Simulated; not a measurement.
**BaAl2Si2: Coordination and ²⁷Al quadrupole coupling**

Cell: a Materials Project structure (computed, not necessarily an observed phase), atoms as given.

Space group Pnma (No. 62); a = 10.1501, b = 4.2427, c = 10.9119 Å.

| site | Wyckoff | site symmetry | x | y | z |
| --- | --- | --- | --- | --- | --- |
| Ba | 4c | .m. | 0.2473 | 0.2500 | 0.1748 |
| Al5 | 4c | .m. | 0.6004 | 0.2500 | 0.0469 |
| Al9 | 4c | .m. | 0.5410 | 0.2500 | 0.6178 |
| Si13 | 4c | .m. | 0.9764 | 0.2500 | 0.6556 |
| Si17 | 4c | .m. | 0.3544 | 0.2500 | 0.4588 |

One atom of each set is listed.

Method: Kohn–Sham DFT, r2SCAN, plane waves and PAW, scalar-relativistic, 500 eV cutoff, Γ-centred 4×8×3 k-points, Fermi–Dirac smearing 0.05 eV.

Q(²⁷Al) = 146.6 mb.

Problem. Order the Al environments from the weakest to the strongest quadrupole coupling.
A. Al9: 4 Si at 2.52–2.57 Å
B. Al5: 4 Si at 2.54–2.58 Å; also 2 Al at 3.11 Å

Solution. B (2.08 MHz, η = 0.44), A (3.39 MHz, η = 0.64).

The run finds no gap above 0.1 eV (a metal, or nearly one), so the gradients can move by 10 % or more with the k-mesh. With these PAW files V_zz is typically within 2 to 3 % of all-electron values, but misses above 10 % occur on Al. Semilocal functionals make gaps too small and can close them, so the real compound need not be a metal.

The run behind this (20 atoms in its input) took 96 s of wall time on one thread of Intel Xeon 6975P-C (Granite Rapids), with a peak memory of 1.9 GiB. Command: `dft run input.yaml --threads 1 --pin off --max-ram 2560MiB --backend cpu --events-out ev --progress --plain --runs-dir out`. The host was shared, so the time is rough. The program was a development build.
